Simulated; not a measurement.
## AlAgS2: ab initio molecular dynamics

Computed with DFT PBEsol, scalar-relativistic, plane waves, PAW. Cutoff 420 eV, shifted (0.5, 0.5, 0.5 steps) 2×2×2 k-points, Fermi–Dirac smearing of 0.039 eV. The mesh is coarse. No spin polarisation.

16 atoms, starting at 1.01 times the perfect crystal's volume (space group I-42d, the cell as given, not relaxed at this level); constant energy, velocities drawn at 450 K, fixed cell; 41 steps of 3 fs. The run is short and not equilibrated.

First frame:

```
Al Ag S
1.0
     2.85696   -2.85696    5.14704
     2.85696   -2.85696   -5.14704
     5.71392    5.71392    0.00000
Al Ag S
4 4 8
Direct
  0.50000 0.50000 0.00000
  0.00000 0.00000 0.50000
  0.50000 0.00000 0.25000
  0.00000 0.50000 0.75000
  0.00000 0.00000 0.00000
  0.50000 0.50000 0.50000
  0.00000 0.50000 0.25000
  0.50000 0.00000 0.75000
  0.15000 0.90000 0.27500
  0.65000 0.40000 0.77500
  0.65000 0.90000 0.47500
  0.15000 0.40000 0.97500
  0.60000 0.35000 0.22500
  0.10000 0.85000 0.72500
  0.60000 0.85000 0.02500
  0.10000 0.35000 0.52500
```

* Mean temperature over the second half: 261 K
* Mean pressure over the second half (kinetic part included): -0.5 GPa
* Mean potential energy above the perfect crystal (as given, at volume ratio 1; besides heat the difference comes from the crystal's own forces of up to 0.68 eV/Å; its own run had another smearing, without effect beside its gap): 23 meV/atom
* Drift of the conserved energy over the run: 0.13 meV/atom
* Mean-square drift of Ag from first to last step (mean shift of all atoms removed): 0.07 Å²
* Mean-square drift of Al from first to last step (mean shift of all atoms removed): 0.02 Å²
* Mean-square drift of S from first to last step (mean shift of all atoms removed): 0.03 Å²

Pair distribution functions g(r), second half of the run, up to half the cell's height:

| r (Å) | Ag-S | Al-S |
| --- | --- | --- |
| 2.05 | 0.0 | 0.0 |
| 2.15 | 0.0 | 2.1 |
| 2.25 | 0.0 | 19.8 |
| 2.35 | 0.4 | 4.2 |
| 2.45 | 2.9 | 0.1 |
| 2.55 | 10.2 | 0.0 |
| 2.65 | 5.2 | 0.0 |
| 2.75 | 1.4 | 0.0 |
| 2.85 | 0.0 | 0.0 |
| 2.95 | 0.0 | 0.0 |
| 3.05 | 0.0 | 0.0 |

Along the run (potential energy from its first value; pressure with the kinetic part):

```tsv
t (fs)	T (K)	ΔE_pot (meV/atom)	P (GPa)
0.0	450	0.0	0.0
3.0	459	-1.0	-0.1
6.0	450	0.0	-0.2
9.0	430	2.6	-0.3
12.0	402	6.0	-0.4
15.0	371	9.8	-0.5
18.0	340	13.6	-0.6
21.0	310	17.2	-0.7
24.0	283	20.4	-0.8
27.0	260	23.3	-1.0
30.0	240	25.6	-1.1
33.0	226	27.3	-1.2
36.0	218	28.3	-1.3
39.0	217	28.5	-1.4
42.0	221	27.9	-1.5
45.0	232	26.6	-1.5
48.0	246	24.9	-1.6
51.0	263	22.8	-1.6
54.0	280	20.7	-1.6
57.0	296	18.8	-1.6
60.0	307	17.4	-1.5
63.0	315	16.5	-1.4
66.0	319	16.0	-1.3
69.0	321	15.7	-1.2
72.0	323	15.5	-1.1
75.0	326	15.2	-1.0
78.0	329	14.8	-0.9
81.0	329	14.8	-0.8
84.0	322	15.5	-0.6
87.0	307	17.5	-0.5
90.0	281	20.6	-0.4
93.0	247	24.7	-0.2
96.0	212	29.0	-0.1
99.0	183	32.6	0.0
102.0	166	34.7	0.1
105.0	163	35.0	0.1
108.0	174	33.7	0.1
111.0	193	31.3	0.0
114.0	216	28.5	-0.1
117.0	238	25.8	-0.2
120.0	256	23.7	-0.4
123.0	269	22.1	-0.5
```

Wall-clock times with 16 atoms in the input: PBEsol single point, 5.5 s; PBEsol dynamics run, 2.6 min. They ran on 4 threads (processor not recorded). Launch command: `dft run input.yaml --threads 4 --pin off --max-ram 5120MiB --backend cpu --events-out ev --progress --plain --runs-dir out`. The times give a sense of scale, and aren't a controlled comparison. The program was a development build.
